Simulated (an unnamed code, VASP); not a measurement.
## Two plane-wave programs on AlGaAs2

```
Al Ga As
1.0
     3.71683    0.00000    0.00000
     0.00000    3.71683    0.00000
     0.00000    0.00000    4.77734
Al Ga As
1 1 2
Direct
  0.50000 0.50000 0.50000
  0.00000 0.00000 0.00000
  0.50000 0.00000 0.69031
  0.00000 0.50000 0.30969
```

Alike in both runs: task single point; functional PBE; k mesh 10 × 10 × 8; occupations gaussian, width 0.01 eV; no spin polarisation.

|  | VASP | unnamed code |
| --- | --- | --- |
| version | VASP 6.6.1 | unnamed code |
| potentials or method | VASP PAW PBE potentials, release 64 (Al, Ga_d, As) | scalar-relativistic, plane waves, PAW |
| plane-wave cutoff (eV) | 520 | 420 |
| valence electrons in the cell | 26 | 46 |

|  | VASP | unnamed code | unnamed code less VASP |
| --- | --- | --- | --- |
| gap on the k mesh at the Fermi level (eV) | 0.15 | 0.18 | +0.027 |
| least direct gap on the mesh (eV) | 0.86 | 0.89 | +0.029 |
| pressure (GPa) | 54.7 | 53.9 | -0.79 |
| largest component of the traceless stress (GPa) | 14.35 | 14.18 | -0.174 |
| rms of the force components (eV/Å) | 2.310 | 2.294 | -0.0160 |

Atom by atom the forces differ by 0.016 eV/Å (rms over components). The two sets of potentials don't hold the same shells in valence.

Caveats: so large a pressure means that the cell lies far from this level's equilibrium, or that cutoff or potentials fall short (VASP); forces of over 1 eV/Å show positions far from the minimum, so gaps and moduli don't describe the material at rest. A k mesh can miss the band edges.

Cost of the runs:

- unnamed code: 19 s of wall time on 1 thread (processor not recorded), started by `dft run input.yaml --threads 1 --pin off --max-ram 1331MiB --backend cpu --events-out ev --progress --plain --runs-dir out`.

Each time is that of a single run on a host shared with other jobs, which can slow it. A run may also have computed things that aren't shown. The unnamed code was a development build.
